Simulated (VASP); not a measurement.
Input of a VASP 6.6.1 run:

The input INCAR:

```
SYSTEM = Ga2S3
  PREC = Accurate
  ENCUT = 600
  EDIFF = 1E-6
  ISMEAR = 0
  SIGMA = 0.03
  LREAL = .False.
  LASPH = .True.
  NELM = 80
  ALGO = Normal
  ISIF = 3
  LWAVE = .False.
  LCHARG = .False.
  GGA = PS
  IBRION = 2
  NSW = 90
  EDIFFG = -0.01
  KPAR = 4
```

KPOINTS

```
Automatic mesh
0
Gamma
  6 6 6
  0 0 0
```

POSCAR

```
Ga2S3
1.0
    5.5535000000     -3.1975000000      0.0000000000
    5.5535000000      3.1975000000      0.0000000000
   -3.6339226554      0.0000000000      6.0074160114
Ga S
4 6
Direct
    0.6397900000      0.4444700000      0.1251200000
    0.4444700000      0.6397900000      0.6251200000
    0.2682000000      0.1323200000      0.1155900000
    0.1323200000      0.2682000000      0.6155900000
    0.9089000000      0.0811000000      0.9838000000
    0.0811000000      0.9089000000      0.4838000000
    0.4303000000      0.2453000000      0.4999000000
    0.2453000000      0.4303000000      0.9999000000
    0.5901000000      0.7581000000      0.0084000000
    0.7581000000      0.5901000000      0.5084000000
```

Potentials or basis: VASP PAW PBE potentials, release 64 (Ga_d, S).

Command:

```bash
$ cat potpaw_PBE.64/Ga_d/POTCAR potpaw_PBE.64/S/POTCAR > POTCAR
$ mpirun -np 4 vasp_std > vasp.out
```

**Question.** Predict the relaxed cell.

**Answer.** a = 6.407 Å, b = 6.407 Å, c = 7.001 Å, α = 116.55°, β = 116.55°, γ = 59.76°.

**Question.** What does it give for the band gap on the k mesh?

**Answer.** 1.79 eV, direct.

**Question.** What does it give for the relaxed volume?

**Answer.** 21.27 Å³/atom.

Step by step:
```
step  energy change (eV)  largest force (eV/Å)  pressure (GPa)  volume (Å³)
   1              0.0000                0.1315            0.38       213.35
   2             -0.0029                0.0594           -0.36       214.92
   3             -0.0034                0.0569           -0.15       214.50
   4             -0.0046                0.0439           -0.10       214.16
   5             -0.0052                0.0376           -0.05       213.86
   6             -0.0049                0.0895            0.05       213.27
   7             -0.0053                0.0484           -0.04       213.68
   8             -0.0060                0.0283            0.02       213.21
   9             -0.0060                0.0292            0.03       213.19
  10             -0.0063                0.0165           -0.04       213.21
  11             -0.0064                0.0207           -0.07       213.21
  12             -0.0064                0.0324           -0.14       213.23
  13             -0.0064                0.0254           -0.10       213.22
  14             -0.0066                0.0188           -0.03       213.01
  15             -0.0067                0.0200           -0.01       212.92
  16             -0.0067                0.0206            0.04       212.72
  17             -0.0067                0.0232           -0.02       212.84
  18             -0.0067                0.0202            0.02       212.78
  19             -0.0067                0.0249            0.00       212.80
  20             -0.0067                0.0198           -0.01       212.79
  21             -0.0067                0.0084            0.03       212.74
```

Caveat: the PAW data sets were made with another functional, which shifts forces and pressure a little. A k mesh can miss the band edges.

Cost: the PBEsol cell relaxation behind this (10 atoms in its input) took 47 min (wall time) on 4 MPI ranks of Intel Xeon Platinum 8559C (Emerald Rapids). The host was shared with other jobs, which can slow a run.
